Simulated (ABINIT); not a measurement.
HfSiSe:

```xyz
6
Lattice="3.6300 0.0000 0.0000 0.0000 3.6300 0.0000 0.0000 0.0000 8.3200" Properties=species:S:1:pos:R:3 pbc="T T T"
Hf    1.8150    0.0000    6.1651
Hf    0.0000    1.8150    2.1549
Se    1.8150    0.0000    3.2032
Se    0.0000    1.8150    5.1168
Si    1.8150    1.8150    0.0000
Si    0.0000    0.0000    0.0000
```

* Program: ABINIT 10.8.3 (patched build)
* Task: single point
* Functional: PBE
* Potentials or basis: JTH PAW PBE v2.0
* Cutoff: 517 eV
* k mesh: 7 × 7 × 4
* Occupations: fermi-dirac, width 0.05 eV
* Spin: no spin polarisation

On this cell: pressure -1.0 GPa; largest force 0.383 eV/Å; band gap on the k mesh none (metal or under the smearing width).

The same run follows on a disturbed copy (atoms moved at random, drawn with an rms of 0.05 Å):

```
CELL_PARAMETERS angstrom
3.63000 0.00000 0.00000
0.00000 3.63000 0.00000
0.00000 0.00000 8.32000
ATOMIC_POSITIONS crystal
Hf 0.50524 0.99718 0.73911
Hf 0.00431 0.48197 0.26013
Se 0.48688 0.99212 0.38814
Se 0.99508 0.50633 0.61275
Si 0.50057 0.49220 0.99613
Si 0.99527 0.00925 0.00436
```

Problem. What does the disturbed cell give?

Solution. The energy (extrapolated to zero smearing) moves by +15.5 meV/atom; pressure -0.9 GPa; largest force 0.776 eV/Å; band gap on the k mesh none (metal or under the smearing width).

Forces in eV/Å, atoms in the order of the input:
```
Hf  -0.312  0.130  0.544
Hf  -0.406  0.544 -0.375
Se   0.441 -0.077 -0.596
Se   0.149 -0.327  0.532
Si  -0.020  0.180  0.269
Si   0.148 -0.449 -0.374
```

Stress tensor (GPa, compression positive):
```
-0.79 -0.20  0.12
-0.20 -0.10  0.54
 0.12  0.54 -1.94
```

Timing: of two timed runs behind this (PBE single point; inputs of 6 atoms), the shorter needed 5.4 min of wall time and the longer 13 min, on one thread of Intel Xeon at 2.7 GHz. Launch command: `abinit run.abi > log 2>&1`. The hosts were shared with other jobs, which can slow a run.
